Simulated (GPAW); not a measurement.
# TiVCN (R3m) in GPAW: band structure with LDA

Aim: the band structure of TiVCN with LDA.

Program: GPAW 26.7.0. These are calculated values, not measurements. Logs are shortened: lines on timing, memory, paths and dates and some standing lists are left out, and cuts for length are marked. The log counts tension as positive stress, the text compression.

## Step 1: The structure

The structure is trigonal, space group R3m (No. 160). Conventional cell: a = 2.975 Å, b = 2.975 Å, c = 14.686 Å, α = 90.00°, β = 90.00°, γ = 120.00°. V (site symmetry 3m) has 3 C at 2.07 Å and 3 N at 2.12 Å as nearest neighbours. Around Ti (site symmetry 3m) lie 3 C at 2.12 Å and 3 N at 2.14 Å. N (site symmetry 3m) is surrounded by 3 V at 2.12 Å and 3 Ti at 2.14 Å. C (site symmetry 3m) has 3 V at 2.07 Å and 3 Ti at 2.12 Å as nearest neighbours.

The cell comes from a database or a generator and needn't be the stable form of this composition.

## Step 2: Band structure, LDA, collinear spin, ferromagnetic start

run.py reads:

```python
from ase import Atoms
from ase.dft.bandgap import bandgap
from ase.io import write
from ase.units import GPa
from gpaw import GPAW, PW

atoms = Atoms(['V', 'Ti', 'N', 'C'],
              cell=[[1.4877030959, 0.8589257829, 4.8954086366],
                    [-1.4877030959, 0.8589257829, 4.8954086366],
                    [0.0, -1.7178515658, 4.8954086366]],
              scaled_positions=[[0.252668, 0.252668, 0.252668],
                                [0.748259, 0.748259, 0.748259],
                                [0.501517, 0.501517, 0.501517],
                                [0.997556, 0.997556, 0.997556]],
              pbc=True)
atoms.set_initial_magnetic_moments([2.0, 1.0, 0.0, 0.0])

calc = GPAW(mode=PW(800),
            xc='LDA',
            kpts={'size': (7, 7, 7), 'gamma': True},
            occupations={'name': 'fermi-dirac', 'width': 0.05},
            nbands=33,
            convergence={'density': 1e-05, 'energy': 1e-05},
            maxiter=150,
            txt='gpaw.txt')
atoms.calc = calc
energy = atoms.get_potential_energy()
forces = atoms.get_forces()
stress = atoms.get_stress()
calc.write('gs.gpw')
write('result.traj', atoms)
print(f'Energy: {energy:.6f} eV')
print('Forces (eV/A):')
print(forces.round(4))
print('Stress (GPa):', (stress / GPa).round(3))
print('Moments:', calc.get_magnetic_moments().round(3))
print('Fermi level:', round(calc.get_fermi_level(), 4), 'eV')
print(f'Gap: {bandgap(calc)[0]:.4f} eV, direct: {bandgap(calc, direct=True)[0]:.4f} eV')

path = atoms.cell.bandpath('GLB1,BZGX,QFP1Z,LP', npoints=60, eps=1e-4)
bs_calc = calc.fixed_density(kpts=path, symmetry='off', nbands=46,
                             convergence={'bands': 'CBM+6.0', 'eigenstates': 1e-6}, txt='bands.txt')
bs = bs_calc.band_structure()
bs.write('bs.json')
print(f'Gap on the path: {bandgap(bs_calc)[0]:.4f} eV')
```

Potentials or basis: the program's PAW data sets (release 1.2.1) made for this functional, pw.

On the command line:

```sh
> OMP_NUM_THREADS=1 python run.py
```

gpaw.txt:

```text
__  _  _
 | _ |_)|_||  |
 |__||  | ||/\| - 26.7.0

Input parameters:
  mode=PW(ecut=800.0),
  convergence={'density': 1e-05, 'energy': 1e-05},
  kpts=MonkhorstPack(size=(7, 7, 7), gamma=True),
  maxiter=150,
  nbands=33,
  occupations=Occupations(name='fermi-dirac', width=0.05),
  xc=XC(name='LDA')

Diagonalizing LCAO Hamiltonian
Converting LCAO to pw mode

       C

       Ti

       N

       V

Atoms  # Å, Bohr magnetons
|   | symbol |        x |         y |         z |    initial magnetic moments |
|---|--------|----------|-----------|-----------|-----------------------------|
| 0 |      V | 0.000000 | -0.000000 |  3.710739 | ( 0.0000,  0.0000,  2.0000) |
| 1 |     Ti | 0.000000 | -0.000000 | 10.989101 | ( 0.0000,  0.0000,  1.0000) |
| 2 |      N | 0.000000 |  0.000000 |  7.365392 | ( 0.0000,  0.0000,  0.0000) |
| 3 |      C | 0.000000 |  0.000000 | 14.650333 | ( 0.0000,  0.0000,  0.0000) |

Unit cell  # Å
| periodic |         x |         y |        z |  lengths |    angles |
|----------|-----------|-----------|----------|----------|-----------|
|      yes |  1.487703 |  0.858926 | 4.895409 | 5.188067 | 33.327539 |
|      yes | -1.487703 |  0.858926 | 4.895409 | 5.188067 | 33.327539 |
|      yes |  0.000000 | -1.717852 | 4.895409 | 5.188067 | 33.327539 |

Number of symmetries: 6
Symmetry operations  # r_c * U_cc + t_c -> r_c
|   | kind |            matrix            |
|---|------|------------------------------|
| 0 |  E   |  1, 0, 0,  0, 1, 0,  0, 0, 1 |
| 1 |  σ   |  1, 0, 0,  0, 0, 1,  0, 1, 0 |
| 2 |  σ   |  0, 1, 0,  1, 0, 0,  0, 0, 1 |
| 3 |  C3  |  0, 1, 0,  0, 0, 1,  1, 0, 0 |
| 4 |  C3  |  0, 0, 1,  1, 0, 0,  0, 1, 0 |
| 5 |  σ   |  0, 0, 1,  0, 1, 0,  1, 0, 0 |

BZ-sampling:
  Number of BZ points: 343
  Number of IBZ points: 44

  Monkhorst-Pack size: [7, 7, 7]
  Monkhorst-Pack shift: [0, 0, 0]

K-points  # in reciprocal-cell coordinates
|     |                                coordinates |     weight |
|-----|--------------------------------------------|------------|
|   0 | (  0.00000000,   0.00000000,   0.00000000) | 0.00291545 |
|   1 | (  0.14285714,   0.00000000,  -0.14285714) | 0.01749271 |
|   2 | (  0.14285714,   0.00000000,   0.00000000) | 0.01749271 |
|   3 | (  0.14285714,   0.14285714,  -0.14285714) | 0.01749271 |
|   4 | (  0.14285714,   0.14285714,   0.00000000) | 0.01749271 |
|   5 | (  0.14285714,   0.14285714,   0.14285714) | 0.00583090 |
|   6 | (  0.28571429,  -0.14285714,  -0.14285714) | 0.01749271 |
|   7 | (  0.28571429,   0.00000000,  -0.28571429) | 0.01749271 |
|   8 | (  0.28571429,   0.00000000,  -0.14285714) | 0.03498542 |
|   9 | (  0.28571429,   0.00000000,   0.00000000) | 0.01749271 |
| ... |                                            |            |
|  43 | (  0.42857143,   0.42857143,   0.42857143) | 0.00583090 |

Plane wave coefficients: 1943
Cutoff: 800.0 eV

Spin-components: 2 (collinear spins)
Bands:           33
Projectors:      22
Spin-degeneracy: 1
Datatype:        complex128

Parallelization:
  kpt:    1
  domain: 1
  band:   1

Density:
  Valence electrons: 34.0
  Components: 2
  Grid points: [35 35 35]
  Charge: 0.0  # |e|

Potential:
  Grid points: [35 35 35]

species:
  V:
    name:    Vanadium
    Z:       23.0
    valence: 13
    core:    10
    charge:  0.0  # [|e|]
    compensation charges:
      type: gauss
      rc: 0.37  # [Å]
      lmax: 2
    cutoffs:
      filter: 2.14  # [Å]
      core: 0.96  # [Å]
    projectors
    | kind |    occ | energy [eV] | rcut [Å] |
    |------|--------|-------------|----------|
    |   3s |  2.000 |     -69.819 |    1.254 |
    |   4s |  2.000 |      -4.846 |    1.254 |
    |   3p |  6.000 |     -43.961 |    1.281 |
    |   4p |  0.000 |      -1.526 |    1.281 |
    |   3d |  3.000 |      -5.381 |    1.169 |
    |    d |        |      21.830 |    1.169 |

    Using partial waves for V as LCAO basis

  Ti:
    name:    Titanium
    Z:       22.0
    valence: 12
    core:    10
    charge:  0.0  # [|e|]
    compensation charges:
      type: gauss
      rc: 0.38  # [Å]
      lmax: 2
    cutoffs:
      filter: 2.23  # [Å]
      core: 1.02  # [Å]
    projectors
    | kind |    occ | energy [eV] | rcut [Å] |
    |------|--------|-------------|----------|
    |   3s |  2.000 |     -62.257 |    1.270 |
    |   4s |  2.000 |      -4.593 |    1.270 |
    |   3p |  6.000 |     -38.791 |    1.058 |
    |   4p |  0.000 |      -1.536 |    1.058 |
    |   3d |  2.000 |      -4.463 |    1.058 |
    |    d |        |      22.748 |    1.058 |

    Using partial waves for Ti as LCAO basis

  N:
    name:    Nitrogen
    Z:       7.0
    valence: 5
    core:    2
    charge:  0.0  # [|e|]
    compensation charges:
      type: gauss
      rc: 0.18  # [Å]
      lmax: 2
    cutoffs:
      filter: 1.11  # [Å]
      core: 0.96  # [Å]
    projectors
    | kind |    occ | energy [eV] | rcut [Å] |
    |------|--------|-------------|----------|
    |   2s |  2.000 |     -18.420 |    0.603 |
    |   2p |  3.000 |      -7.237 |    0.529 |
    |    s |        |       8.791 |    0.603 |
    |    p |        |      19.974 |    0.529 |
    |    d |        |       0.000 |    0.577 |

    Using partial waves for N as LCAO basis

  C:
    name:    Carbon
    Z:       6.0
    valence: 4
    core:    2
    charge:  0.0  # [|e|]
    compensation charges:
      type: gauss
      rc: 0.20  # [Å]
      lmax: 2
    cutoffs:
      filter: 1.14  # [Å]
      core: 1.14  # [Å]
    projectors
    | kind |    occ | energy [eV] | rcut [Å] |
    |------|--------|-------------|----------|
    |   2s |  2.000 |     -13.639 |    0.635 |
    |   2p |  2.000 |      -5.414 |    0.635 |
    |    s |        |      13.573 |    0.635 |
    |    p |        |      21.797 |    0.635 |
    |    d |        |       0.000 |    0.635 |

    Using partial waves for C as LCAO basis

Reference energy: -51431.227875  # eV

eigensolver:
  PPCG
  Converge bands: occupied
  niter=2

density mixing:
  MSR1-Mixer
  Pratt-step length: 0.05
  Maximum mixing coefficient: 0.75
  Old densities: 10
  SVD Regularization: 0.005
  Good broyden scale: 1.0
  Trust region scale: 1.0
  Backstep threshold: 4.0
  History deletion threshold: 6.0
  Fourier metric: weight=20.0, sigma=0.015

occupation numbers:
  Fermi-Dirac:
    width: 0.0500  # eV

poisson solver:
  ecut: 6400.0  # eV

xc functional:
  name: None

convergence criteria:
- Maximum integral of absolute [dens]ity change: 1e-05 electrons / valence electron
- Maximum [total energy] change in last 3 cyles: 1e-05 eV / valence electron
- Maximum integral of absolute [eigenst]ate change: 4e-08 eV^2 / valence electron
maximum number of iterations: 150

SCF iterations
|iter     | |      energy | eigst |  dens |  magmom |
|---------|-|-------------|-------|-------|---------|
|iter:   1| |  -45.234474 | +0.32 |       |  +3.0055|
|iter:   2| |  -43.492042 | -1.79 | -0.68 |  +2.8924|
|iter:   3| |  -41.244973 | -1.00 | -0.74 |  +2.0638|
|iter:   4| |  -41.363077 | -1.94 | -1.02 |  +1.7050|
|iter:   5| |  -40.898239 | -2.40 | -1.11 |  +1.4919|
|iter:   6| |  -40.997688 | -2.98 | -1.35 |  +0.7661|
|iter:   7| |  -41.039594 | -2.85 | -1.68 |  +0.1679|
|iter:   8| |  -41.033810 | -3.10 | -1.90 |  +0.0960|
|iter:   9| |  -41.036910 | -4.05 | -2.10 |  +0.0473|
|iter:  10| |  -41.037530 | -4.51 | -2.48 |  -0.0132|
|iter:  11| |  -41.037588 | -5.80 | -3.00 |  +0.0038|
|iter:  12| |  -41.037593c| -6.94 | -3.52 |  +0.0019|
|iter:  13| |  -41.037595c| -7.54c| -3.91 |  +0.0001|
|iter:  14| |  -41.037595c| -7.79c| -4.46 |  +0.0001|
|iter:  15| |  -41.037595c| -8.46c| -5.08c|  +0.0000|

Converged in 15 steps
Energy contributions relative to reference atoms: (reference = -51431.227875)

Energy contributions:
  Kinetic:          18.739736
  Coulomb:         -22.367046
  Zero:              0.206624
  External:          0.000000
  Xc:              -37.609632
  Entropy:          -0.014555
  Spinorbit:         0.000000
  ----------------------------
  Free energy:     -41.044873
  Extrapolated:    -41.037595

dipole moment: (0.000000, -0.000000, 30.276316)  # |e|*Ang

Total magnetic moment: (0.000000, 0.000000, 0.000020)

Local magnetic moments
|        x |        y |         z |
|----------|----------|-----------|
| 0.000000 | 0.000000 | -0.000036 |  # V    0
| 0.000000 | 0.000000 |  0.000005 |  # Ti   1
| 0.000000 | 0.000000 |  0.000023 |  # N    2
| 0.000000 | 0.000000 |  0.000021 |  # C    3

Fermi level: 11.327
Eigenvalues  # (at kpt = [0.000, 0.000, 0.000])
| band index |      eig [eV] | occ [0-1] |      eig [eV] | occ [0-1] |
|------------|---------------|-----------|---------------|-----------|
|          0 |       -53.150 |     1.000 |       -53.150 |     1.000 |
|        ... |               |           |               |           |
|         11 |         6.574 |     1.000 |         6.574 |     1.000 |
|         12 |         6.574 |     1.000 |         6.574 |     1.000 |
|         13 |        10.406 |     1.000 |        10.406 |     1.000 |
|         14 |        10.468 |     1.000 |        10.468 |     1.000 |
|         15 |        10.468 |     1.000 |        10.468 |     1.000 |
|         16 |        10.786 |     1.000 |        10.786 |     1.000 |
[... 8 lines left out ...]
|         25 |        17.966 |     0.000 |        17.966 |     0.000 |
|         26 |        17.966 |     0.000 |        17.966 |     0.000 |
|        ... |               |           |               |           |
|         32 |        31.030 |     0.000 |        31.030 |     0.000 |

No gap
No difference between direct/indirect transitions

Forces  # eV/Ang
|       x |        y |        z |
|---------|----------|----------|
| 0.00000 | -0.00000 | -0.02564 |  # V    0
| 0.00000 |  0.00000 |  0.07171 |  # Ti   1
| 0.00000 |  0.00000 |  0.01090 |  # N    2
| 0.00000 |  0.00000 | -0.05698 |  # C    3

Stress tensor  # eV/Ang^3
|        x |        y |        z |
|----------|----------|----------|
| 0.100516 | 0.000000 | 0.000000 |
| 0.000000 | 0.100516 | 0.000000 |
| 0.000000 | 0.000000 | 0.099505 |

# Writing to gs.gpw (mode='')
```

It took 9.6 min on 1 thread of Arm Neoverse V2, shared host; peak memory 0.68 GiB.

What came out:

* Free energy: -41.0449 eV
* Pressure: -16.1 GPa
* Largest force: 0.072 eV/Å
* Band gap along the path: none (metal or under the smearing width)
* Net moment: 0.00 μB per cell

Forces on the atoms (eV/Å):
```
V    0.000  0.000 -0.026
Ti   0.000  0.000  0.072
N    0.000  0.000  0.011
C    0.000  0.000 -0.057
```

Stress tensor (GPa, compression positive):
```
-16.10   0.00   0.00
  0.00 -16.10   0.00
  0.00   0.00 -15.94
```

Levels at the corners of the path, in eV from the Fermi level:
Spin up:
```csv
point,band 13,band 14,band 15,band 16,band 17,band 18,band 19,band 20,band 21,band 22
Γ,-4.75,-0.92,-0.86,-0.86,-0.54,-0.49,-0.49,0.35,0.35,1.63
L,-5.07,-4.24,-4.11,-3.15,-0.66,0.38,1.02,1.68,2.47,3.02
B1,-5.21,-4.49,-4.28,-3.56,0.28,0.55,1.02,1.88,2.25,2.50
B,-5.21,-4.49,-4.28,-3.56,0.28,0.55,1.02,1.88,2.25,2.50
Z,-3.98,-3.98,-2.99,-2.99,-0.20,-0.20,0.65,0.90,0.90,1.55
Γ,-4.75,-0.92,-0.86,-0.86,-0.54,-0.49,-0.49,0.35,0.35,1.63
X,-5.17,-4.57,-4.30,-3.58,0.30,0.78,0.90,1.87,2.25,2.49
Q,-5.17,-4.57,-4.30,-3.58,0.30,0.78,0.90,1.87,2.25,2.49
F,-4.81,-4.43,-3.03,-2.01,-1.90,0.93,1.25,1.42,1.95,2.55
P1,-4.73,-4.49,-3.23,-2.12,-1.81,0.93,1.19,1.66,1.87,2.55
Z,-3.98,-3.98,-2.99,-2.99,-0.20,-0.20,0.65,0.90,0.90,1.55
L,-5.07,-4.24,-4.11,-3.15,-0.66,0.38,1.02,1.68,2.47,3.02
P,-4.73,-4.49,-3.23,-2.12,-1.81,0.93,1.19,1.66,1.87,2.55
```
Spin down:
```tsv
point	band 13	band 14	band 15	band 16	band 17	band 18	band 19	band 20	band 21	band 22
Γ	-4.75	-0.92	-0.86	-0.86	-0.54	-0.49	-0.49	0.35	0.35	1.63
L	-5.07	-4.24	-4.11	-3.15	-0.66	0.38	1.02	1.68	2.47	3.02
B1	-5.21	-4.49	-4.28	-3.56	0.28	0.55	1.02	1.88	2.25	2.50
B	-5.21	-4.49	-4.28	-3.56	0.28	0.55	1.02	1.88	2.25	2.50
Z	-3.98	-3.98	-2.99	-2.99	-0.20	-0.20	0.65	0.90	0.90	1.55
Γ	-4.75	-0.92	-0.86	-0.86	-0.54	-0.49	-0.49	0.35	0.35	1.63
X	-5.17	-4.57	-4.30	-3.58	0.30	0.78	0.90	1.87	2.25	2.49
Q	-5.17	-4.57	-4.30	-3.58	0.30	0.78	0.90	1.87	2.25	2.49
F	-4.81	-4.43	-3.03	-2.01	-1.90	0.93	1.25	1.42	1.95	2.55
P1	-4.73	-4.49	-3.23	-2.12	-1.81	0.93	1.19	1.66	1.87	2.55
Z	-3.98	-3.98	-2.99	-2.99	-0.20	-0.20	0.65	0.90	0.90	1.55
L	-5.07	-4.24	-4.11	-3.15	-0.66	0.38	1.02	1.68	2.47	3.02
P	-4.73	-4.49	-3.23	-2.12	-1.81	0.93	1.19	1.66	1.87	2.55
```

Caveat: the program warned that so skewed a cell can give wrong results.
